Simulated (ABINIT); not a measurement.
# ZrS (Fm-3m) in ABINIT: settings compared

The runs below take ZrS through band structure, equation of state, with LDA-PZ, HCTH407.

Everything below comes from runs of ABINIT 10.8.3 (patched build). Logs are shortened: lines on timing, memory, paths and dates and some standing lists are left out, and cuts for length are marked. The log counts tension as positive stress, the text compression.

### 1 The crystal as given

It takes space group Fm-3m (No. 225, cubic). Conventional cell: a = 5.250 Å, b = 5.250 Å, c = 5.250 Å, α = 90.00°, β = 90.00°, γ = 90.00°. Zr (site symmetry m-3m) is surrounded by 6 S at 2.62 Å. S (site symmetry m-3m) has 6 Zr at 2.62 Å as nearest neighbours.

### 2 Band structure, LDA-PZ, spin-orbit coupling, no magnetisation

run.abi

```
ndtset 2

pp_dirpath "./"
pseudos "Zr.LDA_PW-JTH.xml, S.LDA_PW-JTH.xml"

acell 3*1.0
rprim
     0.0000000000     4.9605310771     4.9605310771
     4.9605310771     0.0000000000     4.9605310771
     4.9605310771     4.9605310771     0.0000000000
ntypat 2
znucl 40 16
natom 2
typat 1 2
xcart
     0.0000000000     0.0000000000     0.0000000000
     2.6250000000     2.6250000000     2.6250000000 Angstrom

ecut 20.0
pawecutdg 40.0

ixc 2

occopt 3
tsmear 0.00183747

nspinor 2
nspden 1
pawspnorb 1

nstep 100

iomode 3
prtwf 0
prteig 0
prtebands 0
enunit 1
prtden1 1

kptopt1 4
ngkpt1 9 9 9
nshiftk1 1
shiftk1 0.0 0.0 0.0
nband1 26
tolvrs1 1.0e-9

iscf2 -2
getden2 1
nband2 38
nbdbuf2 8
tolwfr2 1.0e-11
kptopt2 -9
ndivsm2 8
prteig2 1
prtvol2 -3
kptbounds2
     0.0000000000     0.0000000000     0.0000000000
     0.5000000000     0.0000000000     0.5000000000
     0.5000000000     0.2500000000     0.7500000000
     0.3750000000     0.3750000000     0.7500000000
     0.0000000000     0.0000000000     0.0000000000
     0.5000000000     0.5000000000     0.5000000000
     0.6250000000     0.2500000000     0.6250000000
     0.5000000000     0.2500000000     0.7500000000
     0.5000000000     0.5000000000     0.5000000000
     0.3750000000     0.3750000000     0.7500000000
```

Potentials or basis: JTH PAW LDA v2.0.

Command:

```console
$ abinit run.abi > log 2>&1
```

run.abo:

```text
.Version 10.8.3 of ABINIT
 DATASET    1 : space group F4 3 2 (#209); Bravais cF (face-center cubic)
================================================================================
 Values of the parameters that define the memory need for DATASET  1.
     intxc =       0    ionmov =       0      iscf =      17    lmnmax =      18
     lnmax =       6     mgfft =      30  mpssoang =       3    mqgrid =    3001
     natom =       2  nloc_mem =       2    nspden =       1   nspinor =       2
    nsppol =       1      nsym =      24    n1xccc =       1    ntypat =       2
    occopt =       3   xclevel =       1
       mpw =        1053          nfft =       27000          nkpt =          39
 PAW method is used; the additional fine FFT grid is defined by:
   mgfftf=        40    nfftf =     64000
================================================================================
================================================================================

 DATASET    2 : space group F4 3 2 (#209); Bravais cF (face-center cubic)
================================================================================
 Values of the parameters that define the memory need for DATASET  2.
     intxc =       0    ionmov =       0      iscf =      -2    lmnmax =      18
     lnmax =       6     mgfft =      30  mpssoang =       3    mqgrid =    3001
     natom =       2  nloc_mem =       2    nspden =       1   nspinor =       2
    nsppol =       1      nsym =      24    n1xccc =       1    ntypat =       2
    occopt =       3   xclevel =       1
       mpw =        1056          nfft =       27000          nkpt =         139
 PAW method is used; the additional fine FFT grid is defined by:
   mgfftf=        40    nfftf =     64000
================================================================================
================================================================================

--------------------------------------------------------------------------------
------------- Echo of variables that govern the present computation ------------
--------------------------------------------------------------------------------
 -outvars: echo values of preprocessed input variables --------
            acell      1.0000000000E+00  1.0000000000E+00  1.0000000000E+00 Bohr
              amu      9.12240000E+01  3.20660000E+01
             ecut      2.00000000E+01 Hartree
           enunit           1
           getden1          0
           getden2          1
             iscf1         17
             iscf2         -2
              ixc           2
[... 2121 lines left out ...]
...

 Integrated electronic density in atomic spheres:
 ------------------------------------------------
 Atom  Sphere_radius  Integrated_density
    1        2.22030          9.06047344
    2        1.90380          3.67209961

================================================================================

 ----iterations are completed or convergence reached----

 Mean square residual over all n,k,spin=   47.398E-13; max=  99.957E-13
 reduced coordinates (array xred) for    2 atoms
       0.000000000000      0.000000000000      0.000000000000
       0.500000000000      0.500000000000      0.500000000000

 cartesian coordinates (angstrom) at end:
    1      0.00000000000000     0.00000000000000     0.00000000000000
    2      2.62499999819660     2.62499999819660     2.62499999819660
 length scales=  1.000000000000  1.000000000000  1.000000000000 bohr
              =  0.529177210544  0.529177210544  0.529177210544 angstroms
 Eigenvalues (   eV  ) for nkpt= 139  k points:
 kpt#   1, nband= 38, wtk=  1.00000, kpt=  0.0000  0.0000  0.0000 (reduced coord)
 -37.60844  -37.60844  -16.80093  -16.80093  -15.04451  -15.04451  -15.04451  -15.04451
  -3.51794   -3.51794    8.67402    8.67402    8.81428    8.81428    8.81428    8.81428
  10.86653   10.86653   10.86653   10.86653   10.92618   10.92618   11.56006   11.56006
  11.56006   11.56006   14.02106   14.02106   19.47601   19.47601   24.43697   24.43698
  24.43698   24.43698   24.51753   24.51754   28.23010   28.28230
 kpt#   2, nband= 38, wtk=  1.00000, kpt=  0.0217  0.0000  0.0217 (reduced coord)
 -37.60828  -37.60828  -16.80168  -16.80168  -15.04591  -15.04591  -15.04506  -15.04506
  -3.50979   -3.50979    8.62486    8.62486    8.75440    8.75440    8.79454    8.79454
  10.86262   10.86262   10.90297   10.90297   10.95253   10.95253   11.56442   11.56442
  11.64205   11.64205   14.06070   14.06070   19.50372   19.50372   24.36790   24.36790
  24.40428   24.40428   24.49265   24.49265   27.97429   28.06276
 kpt#   3, nband= 38, wtk=  1.00000, kpt=  0.0435  0.0000  0.0435 (reduced coord)
 -37.60778  -37.60778  -16.80384  -16.80384  -15.04999  -15.04999  -15.04667  -15.04667
  -3.48565   -3.48565    8.42675    8.42675    8.66205    8.66205    8.73967    8.73967
  10.82807   10.82807   11.00789   11.00789   11.05151   11.05151   11.57846   11.57846
  11.85316   11.85316   14.18348   14.18348   19.58595   19.58595   24.18213   24.18214
[... 803 lines left out ...]
  15.24485   15.24485   17.54556   17.54556   19.32398   19.32398   20.52515   20.52515
  22.01970   22.01970   23.43376   23.43376   25.12865   25.12972
 kpt# 138, nband= 38, wtk=  1.00000, kpt=  0.3839  0.3839  0.7321 (reduced coord)
 -37.57478  -37.57478  -16.94318  -16.94318  -15.27127  -15.27127  -15.17256  -15.17256
  -2.35307   -2.35307    5.81633    5.81633    6.21030    6.21030    6.92601    6.92601
  10.98827   10.98827   13.91654   13.91654   14.12759   14.12759   14.62865   14.62865
  15.00396   15.00396   17.44638   17.44638   19.46112   19.46112   20.62038   20.62038
  22.41294   22.41294   23.37940   23.37940   25.17003   25.17120
 kpt# 139, nband= 38, wtk=  1.00000, kpt=  0.3750  0.3750  0.7500 (reduced coord)
 -37.57450  -37.57450  -16.94379  -16.94379  -15.27061  -15.27061  -15.17482  -15.17482
  -2.38457   -2.38457    5.97371    5.97371    6.17752    6.17752    7.00016    7.00016
  10.78464   10.78464   13.99494   13.99494   14.21139   14.21139   14.63964   14.63964
  14.76322   14.76322   17.27448   17.27448   19.55474   19.55474   20.79921   20.79921
  22.63529   22.63529   23.46211   23.46211   25.21463   25.21765

== END DATASET(S) ==============================================================
================================================================================

 -outvars: echo values of variables after computation  --------
            acell      1.0000000000E+00  1.0000000000E+00  1.0000000000E+00 Bohr
           etotal1    -5.8165554962E+01
            fcart1    -0.0000000000E+00 -0.0000000000E+00 -0.0000000000E+00
                      -0.0000000000E+00 -0.0000000000E+00 -0.0000000000E+00
            rprim      0.0000000000E+00  4.9605310771E+00  4.9605310771E+00
                       4.9605310771E+00  0.0000000000E+00  4.9605310771E+00
                       4.9605310771E+00  4.9605310771E+00  0.0000000000E+00
           strten1     3.1367395753E-04  3.1367395753E-04  3.1367395753E-04
                       0.0000000000E+00  0.0000000000E+00  0.0000000000E+00
           xangst      0.0000000000E+00  0.0000000000E+00  0.0000000000E+00
                       2.6249999982E+00  2.6249999982E+00  2.6249999982E+00
             xred      0.0000000000E+00  0.0000000000E+00  0.0000000000E+00
                       5.0000000000E-01  5.0000000000E-01  5.0000000000E-01
 Calculation completed.
```

Wall time 4.3 min (1 thread of Arm Neoverse V1, shared host); peak memory 0.25 GiB.

Results:

```yaml
Free_energy: -1582.7654 eV
Pressure: -9.2 GPa
Band_gap_on_the_k_mesh: none (metal or under the smearing width)
Valence_electrons_inside_the_program's_atomic_spheres: Zr 9.06; S 3.67
```

Levels at the corners of the path, in eV from the Fermi level:
```tsv
point	band 15	band 16	band 17	band 18	band 19	band 20	band 21	band 22
Γ	-3.38	-3.38	-1.33	-1.33	-1.33	-1.33	-1.27	-1.27
X	-4.29	-4.29	-3.37	-3.37	0.54	0.54	2.36	2.36
W	-5.77	-5.77	0.06	0.06	0.11	0.11	1.79	1.79
K	-5.19	-5.19	-1.41	-1.41	1.80	1.80	2.02	2.02
Γ	-3.38	-3.38	-1.33	-1.33	-1.33	-1.33	-1.27	-1.27
L	-5.86	-5.86	1.50	1.50	1.50	1.50	1.83	1.83
U	-5.19	-5.19	-1.41	-1.41	1.80	1.80	2.02	2.02
W	-5.77	-5.77	0.06	0.06	0.11	0.11	1.79	1.79
L	-5.86	-5.86	1.50	1.50	1.50	1.50	1.83	1.83
K	-5.19	-5.19	-1.41	-1.41	1.80	1.80	2.02	2.02
```

### 3 Equation of state, HCTH407

run.abi

```
# Datasets: one volume each
ndtset 7
getwfk -1
scalecart1 3*0.9795861087
scalecart2 3*0.9864848297
scalecart3 3*0.9932883884
scalecart4 3*1.0000000000
scalecart5 3*1.0066227096
scalecart6 3*1.0131594038
scalecart7 3*1.0196128224

# Pseudopotentials
pp_dirpath "./"
pseudos "Zr.GGA_PBE-JTH.xml, S.GGA_PBE-JTH.xml"

# Structure
acell 3*1.0 Angstrom
rprim
     0.0000000000     2.6250000000     2.6250000000
     2.6250000000     0.0000000000     2.6250000000
     2.6250000000     2.6250000000     0.0000000000
ntypat 2
znucl 40 16
natom 2
typat 1 2
xred
     0.0000000000     0.0000000000     0.0000000000
     0.5000000000     0.5000000000     0.5000000000

# Plane-wave basis
ecut 544.227725 eV
pawecutdg 40.0

# k points
kptopt 1
ngkpt 9 9 9
nshiftk 1
shiftk 0.0 0.0 0.0

# Exchange and correlation
ixc 27

# Bands and occupations
nband 13
occopt 3
tsmear 0.05 eV

# SCF cycle
nstep 100
tolvrs 1.0e-9

# Output
iomode 3
prtwf 1
prtden 0
prteig 0
prtebands 0
enunit 1
```

Potentials or basis: JTH PAW PBE v2.0.

Command:

```console
$ abinit run.abi > log 2>&1
```

run.abo:

```text
.Version 10.8.3 of ABINIT
 DATASET    1 : space group Fm -3 m (#225); Bravais cF (face-center cubic)
================================================================================
 Values of the parameters that define the memory need for DATASET  1.
     intxc =       0    ionmov =       0      iscf =       7    lmnmax =      18
     lnmax =       6     mgfft =      30  mpssoang =       3    mqgrid =    3001
     natom =       2  nloc_mem =       2    nspden =       1   nspinor =       1
    nsppol =       1      nsym =      48    n1xccc =       1    ntypat =       2
    occopt =       3   xclevel =       2
       mpw =        1002          nfft =       27000          nkpt =          35
 PAW method is used; the additional fine FFT grid is defined by:
   mgfftf=        40    nfftf =     64000
================================================================================
================================================================================
[... 71 lines left out ...]
 DATASET    7 : space group Fm -3 m (#225); Bravais cF (face-center cubic)
================================================================================
 Values of the parameters that define the memory need for DATASET  7.
     intxc =       0    ionmov =       0      iscf =       7    lmnmax =      18
     lnmax =       6     mgfft =      30  mpssoang =       3    mqgrid =    3001
     natom =       2  nloc_mem =       2    nspden =       1   nspinor =       1
    nsppol =       1      nsym =      48    n1xccc =       1    ntypat =       2
    occopt =       3   xclevel =       2
       mpw =        1125          nfft =       27000          nkpt =          35
 PAW method is used; the additional fine FFT grid is defined by:
   mgfftf=        45    nfftf =     91125
================================================================================
================================================================================

--------------------------------------------------------------------------------
------------- Echo of variables that govern the present computation ------------
--------------------------------------------------------------------------------
 -outvars: echo values of preprocessed input variables --------
            acell      1.8897261259E+00  1.8897261259E+00  1.8897261259E+00 Bohr
              amu      9.12240000E+01  3.20660000E+01
             ecut      2.00000000E+01 Hartree
[... 156 lines left out ...]

   3.39016344E+02                                ecore*ucvol(ha*bohr**3)
--------------------------------------------------------------------------------

================================================================================

--- !BeginCycle
iteration_state: {dtset: 1, }
solver: {iscf: 7, nstep: 100, nline: 4, wfoptalg: 10, }
tolerances: {tolvrs: 1.00E-09, }
...
[... 1243 lines left out ...]
-Cartesian components of stress tensor (GPa)         [Pressure= -8.1098E+00 GPa]
- sigma(1 1)=  8.10975227E+00  sigma(3 2)=  0.00000000E+00
- sigma(2 2)=  8.10975227E+00  sigma(3 1)=  0.00000000E+00
- sigma(3 3)=  8.10975227E+00  sigma(2 1)=  0.00000000E+00

== END DATASET(S) ==============================================================
================================================================================

 -outvars: echo values of variables after computation  --------
            acell      1.8897261259E+00  1.8897261259E+00  1.8897261259E+00 Bohr
           etotal1    -5.8119330798E+01
           etotal2    -5.8120028664E+01
           etotal3    -5.8120261219E+01
           etotal4    -5.8120083656E+01
           etotal5    -5.8119507883E+01
           etotal6    -5.8118632274E+01
           etotal7    -5.8117456125E+01
            fcart1    -0.0000000000E+00 -0.0000000000E+00 -0.0000000000E+00
                      -0.0000000000E+00 -0.0000000000E+00 -0.0000000000E+00
            fcart2    -0.0000000000E+00 -0.0000000000E+00 -0.0000000000E+00
                      -0.0000000000E+00 -0.0000000000E+00 -0.0000000000E+00
            fcart3    -0.0000000000E+00 -0.0000000000E+00 -0.0000000000E+00
                      -0.0000000000E+00 -0.0000000000E+00 -0.0000000000E+00
            fcart4    -0.0000000000E+00 -0.0000000000E+00 -0.0000000000E+00
                      -0.0000000000E+00 -0.0000000000E+00 -0.0000000000E+00
            fcart5    -0.0000000000E+00 -0.0000000000E+00 -0.0000000000E+00
                      -0.0000000000E+00 -0.0000000000E+00 -0.0000000000E+00
[... 38 lines left out ...]
                       0.0000000000E+00  0.0000000000E+00  0.0000000000E+00
           xangst1     0.0000000000E+00  0.0000000000E+00  0.0000000000E+00
                       2.5714135353E+00  2.5714135353E+00  2.5714135353E+00
           xangst2     0.0000000000E+00  0.0000000000E+00  0.0000000000E+00
                       2.5895226780E+00  2.5895226780E+00  2.5895226780E+00
           xangst3     0.0000000000E+00  0.0000000000E+00  0.0000000000E+00
                       2.6073820195E+00  2.6073820195E+00  2.6073820195E+00
           xangst4     0.0000000000E+00  0.0000000000E+00  0.0000000000E+00
                       2.6250000000E+00  2.6250000000E+00  2.6250000000E+00
           xangst5     0.0000000000E+00  0.0000000000E+00  0.0000000000E+00
                       2.6423846127E+00  2.6423846127E+00  2.6423846127E+00
           xangst6     0.0000000000E+00  0.0000000000E+00  0.0000000000E+00
                       2.6595434350E+00  2.6595434350E+00  2.6595434350E+00
           xangst7     0.0000000000E+00  0.0000000000E+00  0.0000000000E+00
                       2.6764836588E+00  2.6764836588E+00  2.6764836588E+00
             xred      0.0000000000E+00  0.0000000000E+00  0.0000000000E+00
                       5.0000000000E-01  5.0000000000E-01  5.0000000000E-01
 Calculation completed.
```

It took 2.5 min on 1 thread of Arm Neoverse V1, shared host; peak memory 0.15 GiB.

What came out:

| Item | Value |
| --- | --- |
| Equilibrium volume | 17.74 Å³/atom |
| Bulk modulus | 123 GPa |
| Pressure derivative of the bulk modulus | 5.0 (rough: it moves with the points fitted) |

Energy against volume, from the lowest point:
```
volume (Å³/atom)  energy (meV/atom)
          17.003              12.66
          17.364               3.16
          17.726               0.00
          18.088               2.42
          18.450              10.25
          18.811              22.16
          19.173              38.17
```

Caveat: pressures at fixed basis lie under the slope of the energies; the PAW data sets were made with another functional, which shifts forces and pressure a little.
